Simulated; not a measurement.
SCF settings study, FeSe$_{2}$

We look at FeSe$_{2}$: a measured crystal structure (space group Pnnm), with 6 atoms per cell. Source: COD entry 9017436, which need not be the ambient phase.

```yaml
crystal:
  lattice:
    - [4.78850, 0.00000, 0.00000]
    - [0.00000, 5.77820, 0.00000]
    - [0.00000, 0.00000, 3.58210]
  atoms:
    - { symbol: Fe, position: [0.00000, 0.00000, 0.00000] }
    - { symbol: Fe, position: [0.50000, 0.50000, 0.50000] }
    - { symbol: Se, position: [0.21480, 0.36920, 0.00000] }
    - { symbol: Se, position: [0.78520, 0.63080, 0.00000] }
    - { symbol: Se, position: [0.71480, 0.13080, 0.50000] }
    - { symbol: Se, position: [0.28520, 0.86920, 0.50000] }
```

Atoms are numbered from 1 in the order listed.

Level of theory: development build ahead of 0.2.0, DFT, PBE, PAW, plane waves, scalar-relativistic.

| Setting | Value |
| --- | --- |
| Plane-wave cutoff | 420 eV |
| k-point mesh | 5×4×6 (Γ-centred) |
| Occupations | Fermi–Dirac smearing, 0.02 eV |
| Valence electrons | 96 |
| Spin | collinear, starting moments Fe1 4.00, Fe2 4.00 μB |

The starting density is a sum of atomic densities. β is the mixing step of the charge; the magnetisation has a step of its own, which the program sets unless it is named.

Gaps of semilocal functionals run low against measured ones. Only one magnetic start was run, with no search, so the state need not be the lowest.

Command:
```sh
dft run input.yaml --threads 2 --pin off --max-ram 5120MiB --backend cpu --events-out ev --progress --plain --runs-dir out
```

Machine: 2 threads of Intel(R) Xeon(R) Processor @ 2.50GHz (Skylake/Cascade Lake) (shared host).

Each row changes the named settings. The search for lower states is off throughout, and rows that name a mixer don't switch to direct minimisation unless they say so. “A, then B” is a new run with the settings A changed by B. Counts include iterations that the program adds to test a close or to solve more bands, and some failed runs stop two short of their limit.

| settings | iteration limit | outcome | wall time (s) | result against the default run |
| --- | --- | --- | --- | --- |
| default SCF settings | default | converged in 20 iterations | 71 | reference |
| cold smearing, width 0.3 eV | 80 | converged in 27 iterations | 84 | free energy unchanged, zero-width estimate unchanged, the program narrowed the width to 0.054 eV on its way |
| Broyden, β 0.3, preconditioner Kerker | 80 | converged in 25 iterations | 78 | the same free energy |
| cold smearing, width 2.0 eV | 80 | converged in 30 iterations | 96 | free energy shifted by +180 meV/atom, zero-width estimate shifted by +142 meV/atom, so these numbers say nothing of the material, forces change by up to 0.313 eV/Å, pressure 4.8 GPa against 0.8 |
| Broyden, β 0.1, history 8, no preconditioner | 80 | converged in 51 iterations | 120 | the same free energy |
| Broyden, β 0.3, history 4, no preconditioner | 80 | converged in 30 iterations | 84 | the same free energy |
| Broyden, β 0.5, history 3, no preconditioner | 80 | converged in 28 iterations | 85 | the same free energy |
| Anderson, β 0.02, history 12, no preconditioner | 80 | converged in 73 iterations | 140 | the same free energy |
| direct minimisation | 150 | converged in 13 iterations | 140 | the same free energy |
| k-point mesh 3x2x3 | 80 | converged in 32 iterations | 19 | free energy shifted by +5.4 meV/atom, forces change by up to 0.083 eV/Å, pressure 0.9 GPa against 0.8 |
| linear mixing, β 0.9, no preconditioner | 80 | cut off at the time limit after 34 iterations | 710 | cycles |

With the default settings (MSR1 mixing, preconditioner Kerker) the run converges, non-magnetic, a gap of 0.36 eV on the k-mesh. At the default threshold and band count the same state takes 13 iterations at best (“direct minimisation”) and 73 at worst (“Anderson, β 0.02, history 12, no preconditioner”). 1 of 11 runs gave no result.
